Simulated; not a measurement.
## Candidate structures of RbBr

Method: DFT, r2SCAN, all-electron LAPW, scalar-relativistic.

Each cell is taken as listed (from a database or a relaxation; residual pressures are under 0.6 GPa and forces under 0.08 eV/Å), on meshes of about 0.2 Å⁻¹ spacing; energies are extrapolated to zero smearing, with no zero-point or thermal terms. Other structures, the observed one among them, may be missing from this set and lie lower. No run is spin-polarised.

Order the structures by energy per atom, lowest first, and give the differences.
A.
```cif
data_structure
_symmetry_space_group_name_H-M 'Fm-3m'
_symmetry_Int_Tables_number 225
_cell_length_a 6.8550
_cell_length_b 6.8550
_cell_length_c 6.8550
_cell_angle_alpha 90.000
_cell_angle_beta 90.000
_cell_angle_gamma 90.000
_cell_volume 322.12
loop_
_atom_site_label
_atom_site_type_symbol
_atom_site_symmetry_multiplicity
_atom_site_Wyckoff_symbol
_atom_site_fract_x
_atom_site_fract_y
_atom_site_fract_z
_atom_site_occupancy
Rb1 Rb 4 a 0.00000 0.00000 0.00000 1
Br1 Br 4 b 0.50000 0.00000 0.00000 1
```
(COD 1010048, reported, may be off; 6×6×6 mesh on the primitive cell, smearing 0.02 eV, P = 0.5 GPa)
B.
```
Rb Br
1.0
     4.12608    0.00000    0.00000
     0.00000    4.12608    0.00000
     0.00000    0.00000    4.12608
Rb Br
1 1
Direct
  0.00000 0.00000 0.00000
  0.50000 0.50000 0.50000
```
(MP-relaxed cell mp-23303; 7×7×7 mesh on the primitive cell, smearing 0.03 eV, P = 0.0 GPa)

A (0 meV/atom), B (21 meV/atom).

Run times: of two timed runs behind this (inputs of 2 atoms), the shorter took 12 s of wall time and the longer 13 s, on one thread (processor not recorded). The program was a development build.
